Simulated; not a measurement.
# NiO2 (C2/m): a series of runs, part 2 of 2

The steps go on from the part before.

### 3 Band structure, PBEsol+U, collinear spin, ferromagnetic start

input.yaml

```yaml
crystal:
  lattice:
    - [2.4377, -1.40705, 0.0]
    - [2.4377, 1.40705, 0.0]
    - [-1.6073222799, 0.0, 4.5253057372]
  atoms:
    - { symbol: Ni, position: [0.0, 0.0, 0.0], spin: 1.0 }
    - { symbol: O, position: [0.262, 0.262, 0.769] }
    - { symbol: O, position: [0.738, 0.738, 0.231] }
hamiltonian:
  xc: pbesol
  pseudopotentials: { kind: paw }
  hubbard: { sites: [{ species: Ni, l: d, u_eff: 6.0 }] }
magnetization:
  spin_polarized: true
kpoints:
  mp_grid: { grid: [11, 11, 6] }
  band_path:
    path:
      - [[0.0, 0.0, 0.0], [0.5, 0.5, -1.0], [0.433741406, 0.433741406, -1.1266316387], [0.5, 0.5, -0.5], [0.6880736694, 0.3119263306, -0.5]]
      - [[0.3119263306, -0.3119263306, 0.5], [0.0, 0.0, 0.5], [0.566258594, 0.566258594, 0.1266316387]]
      - [[0.5, 0.5, -1.0], [0.6232691444, 0.3767308556, -1.0]]
      - [[0.3767308556, -0.3767308556, 0.0], [0.0, 0.0, 0.0], [0.5, 0.0, -0.5]]
      - [[0.5, 0.0, 0.0], [0.0, 0.0, 0.0]]
    npoints: 14
scf:
  occupations: { method: fermi_dirac, width: 0.05 }
  n_extra_bands: 7
output:
  forces: true
  stress: true
  eigenvalues: true
  fatbands: false
```

Potentials or basis: built-in PAW.

On the command line:

```sh
$ dft run input.yaml --threads 2 --pin off --max-ram 5632MiB --backend cpu --events-out ev --progress --plain --runs-dir out
```

It took 53 s on 2 threads of AMD EPYC (Zen 3), shared host; peak memory 0.55 GiB.

The run converged. Its results:

```
Free energy             : -6920.4449 eV
Pressure                : -14.5 GPa
Largest force           : 1.817 eV/Å
Band gap on the k mesh  : 0.30 eV, indirect (least direct gap 0.74 eV)
Band gap along the path : 0.31 eV, indirect (least direct gap 0.73 eV)
Net moment              : 0.00 μB per cell
Absolute moment         : 0.91 μB per cell
Site moments            : Ni +0.43; O -0.20 μB
```

Forces on the atoms (eV/Å):
```
Ni   0.000  0.000  0.000
O   -0.235  0.000  1.802
O    0.235  0.000 -1.802
```

Stress tensor (GPa, compression positive):
```
-13.81   0.00   2.49
  0.00 -12.17   0.00
  2.49   0.00 -17.61
```

Levels at the corners of the path, in eV from the valence-band top:
Spin up:
```csv
point,band 13,band 14,band 15,band 16,band 17,band 18
Γ,-0.47,-0.39,-0.02,1.67,1.82,7.46
Y,-2.49,-1.95,-1.28,1.54,1.82,11.36
F,-2.38,-1.76,-1.43,1.45,1.76,11.37
L,-2.19,-1.76,-1.57,0.96,1.64,12.39
I,-2.58,-1.77,-1.47,1.13,1.17,13.67
I1,-2.58,-1.77,-1.47,1.13,1.17,13.67
Z,-1.18,-0.58,-0.48,1.72,1.90,9.22
F1,-2.38,-1.76,-1.43,1.45,1.76,11.37
Y,-2.49,-1.95,-1.28,1.54,1.82,11.36
X1,-2.76,-1.62,-1.36,1.18,1.19,13.24
X,-2.76,-1.62,-1.36,1.18,1.19,13.24
Γ,-0.47,-0.39,-0.02,1.67,1.82,7.46
N,-2.53,-1.93,-1.32,1.59,1.71,11.42
M,-2.21,-1.80,-1.70,1.08,1.53,12.36
Γ,-0.47,-0.39,-0.02,1.67,1.82,7.46
```
Spin down:
```tsv
point	band 13	band 14	band 15	band 16	band 17	band 18
Γ	-0.81	-0.75	-0.47	2.37	2.47	7.35
Y	-2.24	-2.00	-1.65	2.24	2.51	11.29
F	-2.02	-1.99	-1.71	2.17	2.46	11.28
L	-2.06	-1.97	-1.94	1.90	2.37	12.28
I	-2.74	-1.88	-1.57	1.98	2.01	13.62
I1	-2.74	-1.88	-1.57	1.98	2.01	13.62
Z	-1.32	-0.92	-0.83	2.41	2.53	9.07
F1	-2.02	-1.99	-1.71	2.17	2.46	11.28
Y	-2.24	-2.00	-1.65	2.24	2.51	11.29
X1	-2.80	-1.63	-1.61	2.02	2.03	13.15
X	-2.80	-1.63	-1.61	2.02	2.03	13.15
Γ	-0.81	-0.75	-0.47	2.37	2.47	7.35
N	-2.23	-2.06	-1.70	2.26	2.43	11.36
M	-2.14	-2.03	-1.95	1.93	2.29	12.26
Γ	-0.81	-0.75	-0.47	2.37	2.47	7.35
```

Eigenvalues of the final occupation matrices:
```
  site  spin  trace               eigenvalues
site 1     1   4.34  0.67 0.69 0.99 0.99 0.99
site 1     2   3.89  0.45 0.46 1.00 1.00 1.00
```

Caveat: the magnetic or orbital state may not be the lowest; the pressure holds a Pulay correction of +0.9 GPa for the finite cutoff; the PAW data sets come from PBE, with cores solved anew for the run's functional, which leaves a small shift of forces and pressure; forces of over 1 eV/Å show positions far from the minimum, so gaps and moduli don't describe the material at rest; the starting moments weren't kept. The state reached can hang on the start; a lower one may exist.

### 4 Band structure, PBEsol+U, collinear spin, ferromagnetic start

Changes to input.yaml since step 3:

```diff
@@ -12,3 +12,3 @@
   pseudopotentials: { kind: paw }
-  hubbard: { sites: [{ species: Ni, l: d, u_eff: 6.0 }] }
+  hubbard: { sites: [{ species: Ni, l: d, u_eff: 8.0 }] }
 magnetization:
```

Potentials or basis: built-in PAW.

On the command line:

```sh
$ dft run input.yaml --threads 2 --pin off --max-ram 5632MiB --backend cpu --events-out ev --progress --plain --runs-dir out
```

The log of the run:

```text
Warning: RAYON_NUM_THREADS=2 ignored (pool sized by the plan → 2); use --threads N
Ni: projections on atomic orbitals take those of the free atom [Ne] 3s2 3p6 3d8 4s2, of charge +0.00 (hamiltonian.pseudopotentials.projection_atoms); the dataset's partial waves leave at most 1.6e-6 of an orbital's norm unspanned inside its sphere
O: projections on atomic orbitals take those of the free atom [He] 2s2 2p4, of charge +0.00 (hamiltonian.pseudopotentials.projection_atoms); the dataset's partial waves leave at most 1.9e-8 of an orbital's norm unspanned inside its sphere
scf.n_extra_bands = 7 over 15 filled bands (N_el = 30.0): the run solves 22 bands
Engine: dft, x86_64-unknown-linux-gnu
Pseudopotentials: kind: paw
Pseudopotential: Ni, paw, valence charge 18, recommended cutoff 420 eV (normal), Ni.paw
Pseudopotential: O, paw, valence charge 6, recommended cutoff 420 eV (normal), O.paw
Functional definition: PBEsol
  exchange = pbesol_x
[... 119 lines left out ...]
  atom   2  O     -0.20424485     0.00000000     1.07996511
  atom   3  O      0.20424485    -0.00000000    -1.07996511
  max |Σ_I F_I| component: 2.22e-16 eV/Å
--- Stress (GPa, compression-positive) ---
       -1.060171      -0.000000       2.215997
       -0.000000       0.589486       0.000000
        2.215926       0.000000     -10.919230
  P = ⅓ Tr σ = -3.7966 GPa (-37.966 kbar)
--- Band table (eV; the first three rows and the last of 408) ---
  k-point 0 ↑: bands = ["-96.7087", "-57.2329", "-57.2256", "-57.1225", "-11.3001", "-9.1994", "-0.2770", "0.2022", "0.2578", "1.5233", "1.5406", "4.8759", "6.8983", "6.9809", "7.3943", "8.4696", "8.5858", "14.6029", "18.0677", "22.8472", "26.5664", "26.7450"]
  k-point 1 ↑: bands = ["-96.7087", "-57.2329", "-57.2256", "-57.1225", "-11.2488", "-9.2864", "-0.1616", "0.2038", "0.2601", "1.5248", "1.5419", "4.9407", "6.8685", "6.9584", "7.0862", "8.4870", "8.6103", "14.9685", "18.0189", "22.8123", "26.6711", "26.8667"]
  k-point 2 ↑: bands = ["-96.7087", "-57.2329", "-57.2256", "-57.1225", "-11.1325", "-9.4715", "0.0752", "0.2071", "0.2646", "1.5278", "1.5445", "5.1738", "6.3897", "6.8112", "6.9147", "8.5202", "8.6569", "15.8082", "17.7727", "22.7850", "26.8981", "27.1391"]
  k-point 203 ↓: bands = ["-95.3263", "-55.9131", "-55.9076", "-55.7718", "-10.2098", "-10.2076", "-0.1516", "1.6949", "1.8433", "3.1090", "3.9588", "4.2053", "4.7073", "4.8714", "5.1132", "10.4798", "10.5927", "19.5276", "20.0276", "21.7840", "23.5265", "23.5823"]
Occupation matrices written to <dir>
```

It took 5.7 min on 2 threads of AMD EPYC (Zen 3), shared host; peak memory 1.5 GiB.

What came out:

```yaml
Free_energy: -6919.6209 eV
Pressure: -3.8 GPa
Largest_force: 1.099 eV/Å
Band_gap_on_the_k_mesh: none (metal or under the smearing width)
Net_moment: 0.00 μB per cell
Absolute_moment: 2.22 μB per cell
Site_moments: Ni +1.05; O -0.49 μB
```

Forces on the atoms (eV/Å):
```
Ni   0.000  0.000  0.000
O   -0.204  0.000  1.080
O    0.204  0.000 -1.080
```

Levels at the corners of the path, in eV from the Fermi level:
Spin up:
```tsv
point	band 12	band 13	band 14	band 15	band 16	band 17	band 18	band 19
Γ	-2.41	-0.39	-0.31	0.11	1.18	1.30	7.31	10.78
Y	-4.34	-3.18	-1.92	-1.21	1.14	1.29	11.16	11.77
F	-3.89	-3.00	-1.76	-1.41	1.04	1.22	11.20	12.18
L	-4.01	-2.81	-1.72	-1.51	0.40	1.08	12.24	12.68
I	-3.92	-2.74	-2.08	-1.75	0.60	0.63	13.49	14.05
I1	-3.92	-2.74	-2.08	-1.75	0.60	0.63	13.49	14.05
Z	-1.73	-1.51	-0.50	-0.39	1.25	1.39	9.13	10.15
F1	-3.89	-3.00	-1.76	-1.41	1.04	1.22	11.20	12.18
Y	-4.34	-3.18	-1.92	-1.21	1.14	1.29	11.16	11.77
X1	-3.82	-3.04	-2.01	-1.43	0.59	0.71	13.08	13.27
X	-3.82	-3.04	-2.01	-1.43	0.59	0.71	13.08	13.27
Γ	-2.41	-0.39	-0.31	0.11	1.18	1.30	7.31	10.78
N	-4.30	-3.25	-1.89	-1.25	1.15	1.22	11.23	11.76
M	-3.91	-2.88	-1.75	-1.65	0.52	0.99	12.21	12.74
Γ	-2.41	-0.39	-0.31	0.11	1.18	1.30	7.31	10.78
```
Spin down:
```tsv
point	band 12	band 13	band 14	band 15	band 16	band 17	band 18	band 19
Γ	-2.61	-1.22	-1.16	-1.00	3.36	3.40	7.06	10.68
Y	-2.94	-2.63	-2.12	-1.93	3.36	3.49	11.01	11.81
F	-3.10	-2.34	-2.33	-1.88	3.30	3.45	10.99	12.21
L	-3.05	-2.45	-2.43	-2.26	3.17	3.39	11.99	12.59
I	-3.07	-3.00	-2.41	-2.04	3.13	3.22	13.37	13.88
I1	-3.07	-3.00	-2.41	-2.04	3.13	3.22	13.37	13.88
Z	-2.67	-1.95	-1.32	-1.24	3.38	3.44	8.77	9.86
F1	-3.10	-2.34	-2.33	-1.88	3.30	3.45	10.99	12.21
Y	-2.94	-2.63	-2.12	-1.93	3.36	3.49	11.01	11.81
X1	-3.13	-2.94	-2.09	-2.07	3.17	3.23	12.86	13.21
X	-3.13	-2.94	-2.09	-2.07	3.17	3.23	12.86	13.21
Γ	-2.61	-1.22	-1.16	-1.00	3.36	3.40	7.06	10.68
N	-2.76	-2.62	-2.17	-2.02	3.33	3.46	11.08	11.80
M	-2.87	-2.62	-2.43	-2.22	3.14	3.36	11.97	12.64
Γ	-2.61	-1.22	-1.16	-1.00	3.36	3.40	7.06	10.68
```

Eigenvalues of the final occupation matrices:
| site | spin | trace | eigenvalues |
| --- | --- | --- | --- |
| site 1 | 1 | 4.64 | 0.82 0.84 0.99 0.99 0.99 |
| site 1 | 2 | 3.54 | 0.27 0.28 1.00 1.00 1.00 |

Caveat: the magnetic or orbital state may not be the lowest; the pressure holds a Pulay correction of +0.9 GPa for the finite cutoff; the PAW data sets come from PBE, with cores solved anew for the run's functional, which leaves a small shift of forces and pressure; forces of over 1 eV/Å show positions far from the minimum, so gaps and moduli don't describe the material at rest; the starting moments weren't kept. The state reached can hang on the start; a lower one may exist.

### 5 The runs side by side

```csv
U,gap on the mesh (eV),pressure (GPa),moment (μB),largest force (eV/Å)
Ni d U = 5 eV,1.02,-16.6,0.00,1.96
Ni d U = 6 eV,0.30,-14.5,0.00,1.82
Ni d U = 8 eV,none,-3.8,0.00,1.10
```

Alike in all rows: task band structure; level PBEsol+U; potentials or basis built-in PAW; spin collinear, ferromagnetic start; cell as given; k mesh 11 × 11 × 6; cutoff (eV) 420; smearing fermi-dirac 0.05 eV.

On the cell as given the gap runs from zero (PBEsol+U) to 1.02 eV (PBEsol+U).

Caveats: the magnetic or orbital state may not be the lowest; the PAW data sets come from PBE, with cores solved anew for the run's functional, which leaves a small shift of forces and pressure; forces of over 1 eV/Å show positions far from the minimum, so gaps and moduli don't describe the material at rest; the starting moments weren't kept.

Total energies depend on the potentials used, so only differences within one code and one set of settings carry meaning.
